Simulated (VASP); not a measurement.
Set up this calculation in VASP 6.6.1, as the native input.

- Task: band structure
- Functional: revTPSS
- Potentials or basis: VASP PAW PBE potentials, release 64 (Si, C)
- Cutoff: 520 eV
- k mesh: 10 × 10 × 10
- Occupations: fermi-dirac, width 0.05 eV
- Spin: no spin polarisation
- Further INCAR settings: ALGO = Normal; EDIFF = 1e-06

The structure of SiC (Moissanite 3C) lies in POSCAR:

```
SiC
1.0
    0.0000000000      2.1790000000      2.1790000000
    2.1790000000      0.0000000000      2.1790000000
    2.1790000000      2.1790000000      0.0000000000
Si C
1 1
Direct
    0.0000000000      0.0000000000      0.0000000000
    0.7500000000      0.7500000000      0.7500000000
```

These files were run (other wordings do the same):

INCAR

```
ALGO = Normal ; EDIFF = 1E-6
ENCUT = 520 ; ISIF = 2
ISMEAR = -1 ; LASPH = T
LCHARG = F ; LMIXTAU = T
LREAL = F ; LWAVE = F
METAGGA = RTPSS ; NELM = 60
PREC = Accurate ; SIGMA = 0.05
```

KPOINTS

```
k-points
0
Gamma
  10 10 10
```

KPOINTS_OPT

```
path GXWKGLUWLK,UX
15
line-mode
reciprocal
 0.0000000000  0.0000000000  0.0000000000  G
 0.5000000000  0.0000000000  0.5000000000  X

 0.5000000000  0.0000000000  0.5000000000  X
 0.5000000000  0.2500000000  0.7500000000  W

 0.5000000000  0.2500000000  0.7500000000  W
 0.3750000000  0.3750000000  0.7500000000  K

 0.3750000000  0.3750000000  0.7500000000  K
 0.0000000000  0.0000000000  0.0000000000  G

 0.0000000000  0.0000000000  0.0000000000  G
 0.5000000000  0.5000000000  0.5000000000  L

 0.5000000000  0.5000000000  0.5000000000  L
 0.6250000000  0.2500000000  0.6250000000  U

 0.6250000000  0.2500000000  0.6250000000  U
 0.5000000000  0.2500000000  0.7500000000  W

 0.5000000000  0.2500000000  0.7500000000  W
 0.5000000000  0.5000000000  0.5000000000  L

 0.5000000000  0.5000000000  0.5000000000  L
 0.3750000000  0.3750000000  0.7500000000  K

 0.6250000000  0.2500000000  0.6250000000  U
 0.5000000000  0.0000000000  0.5000000000  X
```

Potentials or basis: VASP PAW PBE potentials, release 64 (Si, C).

Command:

```console
$ cat potpaw_PBE.64/Si/POTCAR potpaw_PBE.64/C/POTCAR > POTCAR
$ mpirun -np 1 vasp_std > vasp.out
```

Results of the run:

* Pressure: -0.2 GPa
* Band gap on the k mesh: 1.19 eV, indirect (least direct gap 4.39 eV)
* Band gap along the path: 1.19 eV, indirect (least direct gap 4.39 eV)

Caveat: the PAW data sets were made with another functional, which shifts forces and pressure a little.

Run time: 23 s on 1 thread of Intel(R) Xeon(R) 6975P-C (Granite Rapids), on a shared host, peak memory 0.14 GiB.
